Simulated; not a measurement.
# AlGaP2 (P-4m2): equation of state

How stiff is AlGaP2 in PBE, and what volume does it want? The cell is scaled to several volumes.

All numbers are computed with an electronic-structure code; they aren't measurements. Logs are shortened: lines on timing, memory, paths and dates and some standing lists are left out, and cuts for length are marked.

### 1 The structure

It takes space group P-4m2 (No. 115, tetragonal). The conventional cell has a = 3.865 Å, b = 3.865 Å, c = 5.456 Å, α = 90.00°, β = 90.00°, γ = 90.00°. Ga (site symmetry -4m2) is surrounded by 4 P at 2.37 Å. P (site symmetry 2mm) is surrounded by 2 Al at 2.36 Å and 2 Ga at 2.37 Å. Around Al (site symmetry -4m2) lie 4 P at 2.36 Å.

The cell comes from a database or a generator and needn't be the stable form of this composition.

### 2 Single point, PBE, 19.16 Å³/atom (volume scaled by 0.94)

The input, input.yaml:

```yaml
crystal:
  lattice:
    - [3.7865825996, 0.0, 0.0]
    - [0.0, 3.7865825996, 0.0]
    - [0.0, 0.0, 5.3442376253]
  atoms:
    - { symbol: Ga, position: [0.0, 0.0, 0.0] }
    - { symbol: P, position: [0.5, 0.0, 0.7496088] }
    - { symbol: P, position: [0.0, 0.5, 0.2503912] }
    - { symbol: Al, position: [0.5, 0.5, 0.5] }
hamiltonian:
  xc: pbe
  pseudopotentials: { kind: paw }
kpoints:
  mp_grid: { grid: [7, 7, 5] }
scf:
  occupations: { method: fermi_dirac, width: 0.05 }
output:
  forces: true
  stress: true
  eigenvalues: true
  write_density: true
  write_potential: true
  elf: true
  volumetric_format: npy
```

Potentials or basis: built-in PAW.

Run with:

```console
$ dft run input.yaml --threads 2 --pin off --max-ram 5120MiB --backend cpu --events-out ev --progress --plain --runs-dir out
```

The program printed:

```text
Warning: RAYON_NUM_THREADS=2 ignored (pool sized by the plan → 2); use --threads N
Engine: dft, x86_64-unknown-linux-gnu
Pseudopotentials: kind: paw
Pseudopotential: Ga, paw, valence charge 13, recommended cutoff 420 eV (normal), Ga.paw
Pseudopotential: P, paw, valence charge 5, recommended cutoff 420 eV (normal), P.paw
Pseudopotential: Al, paw, valence charge 3, recommended cutoff 420 eV (normal), Al.paw
Functional definition: PBE
  parameter kappa = 0.804
  parameter beta = 0.06672455060314922
  exchange = pbe_x(kappa = kappa, mu = beta*pi^2/3)
  correlation = pbe_c(beta = beta)
Crystal: 4 atoms, lattice volume = 76.627 Å³
Basis set: ecut = 420 eV, 1481 PW (Γ), exchange–correlation on 54×54×72 points (8 copies of the dense FFT grid, shifted against one another)
Bands: 17, of which v1, the nominal top of the filled ones, is band 13 counted from 1 (12 counted from 0)
Symmetry: 8 space group operations
Space group: P-4m2 (ITA 115), of the structure as read, at distance tolerance 4.2e-5 Å
k-points: 30 of 245 (time reversal used)
Non-local potential: Ga, projectors of the file, l = 0: 2, l = 1: 2, l = 2: 3, l = 3: 1
Non-local potential: P, projectors of the file, l = 0: 2, l = 1: 2, l = 2: 2
Non-local potential: Al, projectors of the file, l = 0: 2, l = 1: 2, l = 2: 1
PAW form: soft (Blöchl's): semilocal exchange-correlation on the pseudo side does not see the compensation charge
PAW one-centre angular grid: Ga, 590 points (default); XC on 64 Gauss nodes
PAW one-centre angular grid: P, 110 points (default); XC on 64 Gauss nodes
PAW one-centre angular grid: Al, 110 points (default); XC on 64 Gauss nodes
Initial density: superposition of atomic densities (neutral atoms: chi_scale 0, normalization atom), corrected by the library's trained network
Initial wavefunctions: pseudopotential atomic-orbital guess
Functional: x = pbe(κ = 0.804, μ = 0.2195149727645171), c = pbe(β = 0.06672455060314922)
SCF iter   1: F=—  HF=-5833.825984 eV  |F-HF|=—  |Δ(HF+E_count)|=         —  Δρ=1.34e-3  dr2=2.24e-3  ethr=1.77e-3  ⟨swp⟩=7.0  Hψ=3211  notcnv=0
preconditioner: auto → none  [insulator: Δε(μ)=1.509 eV  Ē_g=12.465 eV  σ=0.050 eV  W_gap=1.00  n_scr=14 (ndim 8)  ℏωp=21.6 eV  f_vac=0.000  D(μ)=0.00/eV (n_scr^D=0)  ε∞_Penn≈4.0]
SCF iter   2: F=—  HF=-5833.823028 eV  |F-HF|=—  |Δ(HF+E_count)|=   2.96e-3  Δρ=9.18e-4  dr2=4.12e-4  ethr=8.61e-6  ⟨swp⟩=3.0  Hψ=1267  notcnv=0
SCF iter   3: F=—  HF=-5833.822924 eV  |F-HF|=—  |Δ(HF+E_count)|=   1.04e-4  Δρ=2.95e-4  dr2=3.61e-5  ethr=1.59e-6  ⟨swp⟩=2.0  Hψ=899  notcnv=0
SCF iter   4: F=—  HF=-5833.822919 eV  |F-HF|=—  |Δ(HF+E_count)|=   4.31e-6  Δρ=8.98e-5  dr2=4.27e-6  ethr=1.39e-7  ⟨swp⟩=2.6  Hψ=865  notcnv=0
SCF iter   5: F=—  HF=-5833.822924 eV  |F-HF|=—  |Δ(HF+E_count)|=   5.09e-6  Δρ=2.64e-5  dr2=7.77e-7  ethr=1.64e-8  ⟨swp⟩=2.7  Hψ=960  notcnv=0
SCF iter   6: F=-5833.822924 eV  HF=-5833.822924 eV  |F-HF|=7.05e-8  |Δ(HF+E_count)|=   1.03e-7  Δρ=1.21e-5  dr2=7.26e-8  ethr=3.85e-10  ⟨swp⟩=11.0  Hψ=4470  notcnv=0
SCF 1 converged in 6 iterations: F = -5833.822924 eV  dr2 = 7.26e-8
SCF converged after 6 iterations
Free energy (F): -5833.822924 eV
Harris-Foulkes:  -5833.822924 eV  (|F-HF|=7.05e-8)
Internal energy: -5833.822924 eV  (E = F + TS)
E sigma→0 (E₀):  -5833.822924 eV
Entropy (-TS):   -0.000000 eV (-0.000 meV/atom)
Fermi energy:    7.469727 eV
--- Per-component energies (eV) ---
  E_band       = -48.002788
  E_kinetic    = 284.078034
  E_local      = -2544.564224  (includes V_loc(G=0)·N_el)
  E_nonlocal   = 504.288995
  E_hartree    = 1174.802731
  E_xc         = -234.088353
  E_vxc        = -211.396838  (∫ρ·V_xc dr)
  E_paw        = -3595.295519  (= ΣΔE_a)
  E_vpaw       = -430.007904  (= ΣTr[D̂ρ^β])
  E_aug_tail   = -0.000109  (compensation charges beyond the density's cutoff)
  E_ewald      = -1423.044479
  E_smearing   = -0.000000  (= −TS)
  E_closure    = 0.000000  (closes the sum)
  Σ components = -5833.822924   (vs F -5833.822924, Δ=0.00e0)
--- Forces (eV/Å), atoms counted from 1 ---
  atom   1  Ga    -0.00000000     0.00000000     0.00000000
  atom   2  P      0.00000000    -0.00000000    -0.03271223
  atom   3  P      0.00000000    -0.00000000     0.03271223
  atom   4  Al    -0.00000000     0.00000000     0.00000000
  max |Σ_I F_I| component: 2.78e-17 eV/Å
--- Stress (GPa, compression-positive) ---
        8.304700       0.000000       0.000000
        0.000000       8.304700      -0.000000
        0.000000      -0.000000       8.309367
  P = ⅓ Tr σ = 8.3063 GPa (83.063 kbar)
--- Band table (eV; the first three rows and the last of 30) ---
  k-point 0: bands = ["-7.7594", "-7.6518", "-7.6518", "-7.5966", "-7.5584", "-5.6820", "-2.7693", "0.4718", "4.1567", "4.1567", "6.6546", "6.7157", "6.7157", "8.2923", "8.6192", "9.9771", "10.9705"]
  k-point 1: bands = ["-7.7622", "-7.6521", "-7.6521", "-7.5958", "-7.5584", "-5.5154", "-3.2861", "1.1664", "4.3152", "4.3152", "5.8081", "6.3069", "6.3069", "8.3255", "9.1216", "10.4866", "10.7870"]
  k-point 2: bands = ["-7.7663", "-7.6526", "-7.6526", "-7.5946", "-7.5583", "-5.0524", "-4.1572", "2.5402", "4.3220", "4.7632", "4.7632", "5.5357", "5.5357", "8.7753", "9.6359", "10.1204", "11.2487"]
  k-point 29: bands = ["-7.7273", "-7.7237", "-7.6166", "-7.5950", "-7.5657", "-2.8939", "-2.7726", "0.3051", "1.3740", "2.8040", "3.1193", "3.8350", "4.0568", "10.0816", "10.7566", "11.5392", "12.2649"]
```

It took 3.8 s on 2 threads of Intel Xeon at 2.70GHz, shared host; peak memory 0.41 GiB.

Results:

- Free energy: -5833.8229 eV
- Pressure: 8.3 GPa
- Largest force: 0.033 eV/Å
- Band gap on the k mesh: 1.52 eV, indirect (least direct gap 1.58 eV)

Caveat: odd divisions of the mesh miss points on the zone boundary, where band edges often lie, so the gap on the mesh can be too wide.

### 3 Single point, PBE, 19.56 Å³/atom (volume scaled by 0.96)

input.yaml: that of step 2 with these lines changed.

```diff
@@ -2,5 +2,5 @@
   lattice:
-    - [3.7865825996, 0.0, 0.0]
-    - [0.0, 3.7865825996, 0.0]
-    - [0.0, 0.0, 5.3442376253]
+    - [3.8132495529, 0.0, 0.0]
+    - [0.0, 3.8132495529, 0.0]
+    - [0.0, 0.0, 5.3818743415]
   atoms:
```

Potentials or basis: built-in PAW.

Run with:

```console
$ dft run input.yaml --threads 2 --pin off --max-ram 5120MiB --backend cpu --events-out ev --progress --plain --runs-dir out
```

Wall time 4.4 s (2 threads of Intel Xeon at 2.70GHz, shared host); peak memory 0.41 GiB.

Results (log left out):

- Free energy: -5833.8955 eV
- Pressure: 6.0 GPa
- Largest force: 0.039 eV/Å
- Band gap on the k mesh: 1.56 eV, indirect (least direct gap 1.62 eV)

Caveat: odd divisions of the mesh miss points on the zone boundary, where band edges often lie, so the gap on the mesh can be too wide.

### 4 Single point, PBE, 19.97 Å³/atom (volume scaled by 0.98)

input.yaml: that of step 3 with these lines changed.

```diff
@@ -2,5 +2,5 @@
   lattice:
-    - [3.8132495529, 0.0, 0.0]
-    - [0.0, 3.8132495529, 0.0]
-    - [0.0, 0.0, 5.3818743415]
+    - [3.8395486567, 0.0, 0.0]
+    - [0.0, 3.8395486567, 0.0]
+    - [0.0, 0.0, 5.4189918892]
   atoms:
@@ -21,5 +21 @@
   eigenvalues: true
-  write_density: true
-  write_potential: true
-  elf: true
-  volumetric_format: npy
```

Potentials or basis: built-in PAW.

Run with:

```console
$ dft run input.yaml --threads 2 --pin off --max-ram 5120MiB --backend cpu --events-out ev --progress --plain --runs-dir out
```

The program printed:

```text
Warning: RAYON_NUM_THREADS=2 ignored (pool sized by the plan → 2); use --threads N
[... 10 set-up lines as earlier in the session ...]
Crystal: 4 atoms, lattice volume = 79.888 Å³
Basis set: ecut = 420 eV, 1539 PW (Γ), exchange–correlation on 54×54×80 points (8 copies of the dense FFT grid, shifted against one another)
Bands: 17, of which v1, the nominal top of the filled ones, is band 13 counted from 1 (12 counted from 0)
[... 1 set-up line as earlier in the session ...]
Space group: P-4m2 (ITA 115), of the structure as read, at distance tolerance 4.3e-5 Å
k-points: 30 of 245 (time reversal used)
[... 10 set-up lines as earlier in the session ...]
SCF iter   1: F=—  HF=-5833.948602 eV  |F-HF|=—  |Δ(HF+E_count)|=         —  Δρ=1.37e-3  dr2=2.51e-3  ethr=1.77e-3  ⟨swp⟩=7.0  Hψ=3195  notcnv=0
preconditioner: auto → none  [insulator: Δε(μ)=1.584 eV  Ē_g=12.316 eV  σ=0.050 eV  W_gap=1.00  n_scr=14 (ndim 8)  ℏωp=21.2 eV  f_vac=0.000  D(μ)=0.00/eV (n_scr^D=0)  ε∞_Penn≈4.0]
SCF iter   2: F=—  HF=-5833.945999 eV  |F-HF|=—  |Δ(HF+E_count)|=   2.60e-3  Δρ=8.19e-4  dr2=3.81e-4  ethr=9.66e-6  ⟨swp⟩=2.9  Hψ=1238  notcnv=0
SCF iter   3: F=—  HF=-5833.945925 eV  |F-HF|=—  |Δ(HF+E_count)|=   7.41e-5  Δρ=2.58e-4  dr2=3.77e-5  ethr=1.46e-6  ⟨swp⟩=2.0  Hψ=902  notcnv=0
SCF iter   4: F=—  HF=-5833.945903 eV  |F-HF|=—  |Δ(HF+E_count)|=   2.22e-5  Δρ=9.98e-5  dr2=6.57e-6  ethr=1.45e-7  ⟨swp⟩=3.0  Hψ=979  notcnv=0
SCF iter   5: F=—  HF=-5833.945909 eV  |F-HF|=—  |Δ(HF+E_count)|=   6.60e-6  Δρ=2.78e-5  dr2=9.89e-7  ethr=2.53e-8  ⟨swp⟩=3.0  Hψ=925  notcnv=0
SCF iter   6: F=-5833.945909 eV  HF=-5833.945909 eV  |F-HF|=8.09e-8  |Δ(HF+E_count)|=  9.90e-10  Δρ=1.30e-5  dr2=8.75e-8  ethr=3.85e-10  ⟨swp⟩=5.5  Hψ=2957  notcnv=0
SCF 1 converged in 6 iterations: F = -5833.945909 eV  dr2 = 8.75e-8
SCF converged after 6 iterations
Free energy (F): -5833.945909 eV
Harris-Foulkes:  -5833.945909 eV  (|F-HF|=8.09e-8)
Internal energy: -5833.945909 eV  (E = F + TS)
E sigma→0 (E₀):  -5833.945909 eV
Fermi energy:    7.026974 eV
--- Per-component energies (eV) ---
  E_band       = -57.899406
  E_kinetic    = 281.290700
  E_local      = -2572.034086  (includes V_loc(G=0)·N_el)
  E_nonlocal   = 503.852062
  E_hartree    = 1184.626247
  E_xc         = -232.812557
  E_vxc        = -209.733861  (∫ρ·V_xc dr)
  E_paw        = -3595.454396  (= ΣΔE_a)
  E_vpaw       = -430.518447  (= ΣTr[D̂ρ^β])
  E_aug_tail   = -0.000107  (compensation charges beyond the density's cutoff)
  E_ewald      = -1403.413771
  E_smearing   = -0.000000  (= −TS)
  E_closure    = -0.000000  (closes the sum)
  Σ components = -5833.945909   (vs F -5833.945909, Δ=0.00e0)
--- Forces (eV/Å), atoms counted from 1 ---
  atom   1  Ga    -0.00000000     0.00000000     0.00000000
  atom   2  P      0.00000000     0.00000000    -0.04541041
  atom   3  P      0.00000000     0.00000000     0.04541041
  atom   4  Al    -0.00000000     0.00000000     0.00000000
  max |Σ_I F_I| component: 5.55e-17 eV/Å
--- Stress (GPa, compression-positive) ---
        3.923428       0.000000      -0.000000
        0.000000       3.923428       0.000000
       -0.000000       0.000000       3.948050
  P = ⅓ Tr σ = 3.9316 GPa (39.316 kbar)
--- Band table (eV; the first three rows and the last of 30) ---
  k-point 0: bands = ["-8.1670", "-8.0735", "-8.0735", "-8.0236", "-7.9908", "-5.8738", "-3.1390", "0.1617", "3.7954", "3.7954", "6.1870", "6.2345", "6.2345", "7.8868", "8.1182", "9.1978", "10.4692"]
  k-point 1: bands = ["-8.1691", "-8.0738", "-8.0738", "-8.0230", "-7.9908", "-5.7150", "-3.6125", "0.8069", "3.9479", "3.9479", "5.3113", "5.8492", "5.8492", "7.9039", "8.6690", "9.8878", "10.1013"]
  k-point 2: bands = ["-8.1722", "-8.0742", "-8.0742", "-8.0220", "-7.9908", "-5.2725", "-4.4307", "2.1110", "3.8441", "4.3799", "4.3799", "5.1134", "5.1134", "8.3300", "9.1649", "9.6398", "10.6070"]
  k-point 29: bands = ["-8.1388", "-8.1358", "-8.0426", "-8.0218", "-7.9972", "-3.2554", "-3.1472", "-0.0163", "1.0281", "2.5241", "2.8146", "3.5041", "3.7094", "9.6011", "10.2745", "10.9765", "11.6967"]
```

Run time: 3.1 s. Hardware: 2 threads of Intel Xeon at 2.70GHz, shared host; peak memory 0.4 GiB.

Results:

```yaml
Free_energy: -5833.9459 eV
Pressure: 3.9 GPa
Largest_force: 0.045 eV/Å
Band_gap_on_the_k_mesh: 1.60 eV, indirect (least direct gap 1.65 eV)
```

Caveat: odd divisions of the mesh miss points on the zone boundary, where band edges often lie, so the gap on the mesh can be too wide.

### 5 Single point, PBE, 20.38 Å³/atom

input.yaml: that of step 4 with these lines changed.

```diff
@@ -2,5 +2,5 @@
   lattice:
-    - [3.8395486567, 0.0, 0.0]
-    - [0.0, 3.8395486567, 0.0]
-    - [0.0, 0.0, 5.4189918892]
+    - [3.86549234, 0.0, 0.0]
+    - [0.0, 3.86549234, 0.0]
+    - [0.0, 0.0, 5.45560781]
   atoms:
@@ -21 +21,5 @@
   eigenvalues: true
+  write_density: true
+  write_potential: true
+  elf: true
+  volumetric_format: npy
```

Run with:

```console
$ dft run input.yaml --threads 2 --pin off --max-ram 5120MiB --backend cpu --events-out ev --progress --plain --runs-dir out
```

It took 4.5 s on 2 threads of Intel Xeon at 2.70GHz, shared host; peak memory 0.41 GiB.

The run converged. Its results:

- Free energy: -5833.9762 eV
- Pressure: 2.1 GPa
- Largest force: 0.052 eV/Å
- Band gap on the k mesh: 1.63 eV, indirect (least direct gap 1.69 eV)

Caveat: odd divisions of the mesh miss points on the zone boundary, where band edges often lie, so the gap on the mesh can be too wide.

### 6 Single point, PBE, 20.79 Å³/atom (volume scaled by 1.02)

input.yaml: that of step 5 with these lines changed.

```diff
@@ -2,5 +2,5 @@
   lattice:
-    - [3.86549234, 0.0, 0.0]
-    - [0.0, 3.86549234, 0.0]
-    - [0.0, 0.0, 5.45560781]
+    - [3.8910923731, 0.0, 0.0]
+    - [0.0, 3.8910923731, 0.0]
+    - [0.0, 0.0, 5.491738716]
   atoms:
@@ -21,5 +21 @@
   eigenvalues: true
-  write_density: true
-  write_potential: true
-  elf: true
-  volumetric_format: npy
```

Potentials or basis: built-in PAW.

Run with:

```console
$ dft run input.yaml --threads 2 --pin off --max-ram 5120MiB --backend cpu --events-out ev --progress --plain --runs-dir out
```

Wall time 3.1 s (2 threads of Intel Xeon at 2.70GHz, shared host); peak memory 0.4 GiB.

The run converged. Its results:

```yaml
Free_energy: -5833.9885 eV
Pressure: 0.4 GPa
Largest_force: 0.059 eV/Å
Band_gap_on_the_k_mesh: 1.66 eV, indirect (least direct gap 1.72 eV)
```

Caveat: odd divisions of the mesh miss points on the zone boundary, where band edges often lie, so the gap on the mesh can be too wide.

### 7 Single point, PBE, 21.19 Å³/atom (volume scaled by 1.04)

input.yaml: that of step 6 with these lines changed.

```diff
@@ -2,5 +2,5 @@
   lattice:
-    - [3.8910923731, 0.0, 0.0]
-    - [0.0, 3.8910923731, 0.0]
-    - [0.0, 0.0, 5.491738716]
+    - [3.9163599147, 0.0, 0.0]
+    - [0.0, 3.9163599147, 0.0]
+    - [0.0, 0.0, 5.5274003563]
   atoms:
```

Run with:

```console
$ dft run input.yaml --threads 2 --pin off --max-ram 5120MiB --backend cpu --events-out ev --progress --plain --runs-dir out
```

Run time: 3 s. Hardware: 2 threads of Intel Xeon at 2.70GHz, shared host; peak memory 0.41 GiB.

It converged, with:

| Property | Result |
| --- | --- |
| Free energy | -5833.9845 eV |
| Pressure | -1.1 GPa |
| Largest force | 0.066 eV/Å |
| Band gap on the k mesh | 1.69 eV, indirect (least direct gap 1.75 eV) |

Caveat: odd divisions of the mesh miss points on the zone boundary, where band edges often lie, so the gap on the mesh can be too wide.

### 8 Single point, PBE, 21.60 Å³/atom (volume scaled by 1.06)

input.yaml: that of step 7 with these lines changed.

```diff
@@ -2,5 +2,5 @@
   lattice:
-    - [3.9163599147, 0.0, 0.0]
-    - [0.0, 3.9163599147, 0.0]
-    - [0.0, 0.0, 5.5274003563]
+    - [3.9413055548, 0.0, 0.0]
+    - [0.0, 3.9413055548, 0.0]
+    - [0.0, 0.0, 5.5626076772]
   atoms:
@@ -21 +21,5 @@
   eigenvalues: true
+  write_density: true
+  write_potential: true
+  elf: true
+  volumetric_format: npy
```

Run with:

```console
$ dft run input.yaml --threads 2 --pin off --max-ram 5120MiB --backend cpu --events-out ev --progress --plain --runs-dir out
```

Run time: 4.4 s. Hardware: 2 threads of Intel Xeon at 2.70GHz, shared host; peak memory 0.37 GiB.

The run converged. Its results:

```yaml
Free_energy: -5833.9658 eV
Pressure: -2.5 GPa
Largest_force: 0.072 eV/Å
Band_gap_on_the_k_mesh: 1.70 eV, direct
```

Caveat: odd divisions of the mesh miss points on the zone boundary, where band edges often lie, so the gap on the mesh can be too wide.

### 9 Equation of state, PBE

Potentials or basis: built-in PAW.

No new run: the results of the series are fitted here.

Results:

- Equilibrium volume: 20.88 Å³/atom
- Bulk modulus at fixed shape and positions: 80 GPa
- Pressure derivative of the bulk modulus: 4.3

Energy against volume, from the lowest point:
```csv
volume (Å³/atom),energy (meV/atom)
19.157,41.40
19.564,23.24
19.972,10.65
20.379,3.07
20.787,0.00
21.195,1.00
21.602,5.67
```

Caveat: the cell was scaled at fixed shape and fractional positions, which overstates the stiffness of a crystal with free parameters, most of all of layers and chains.
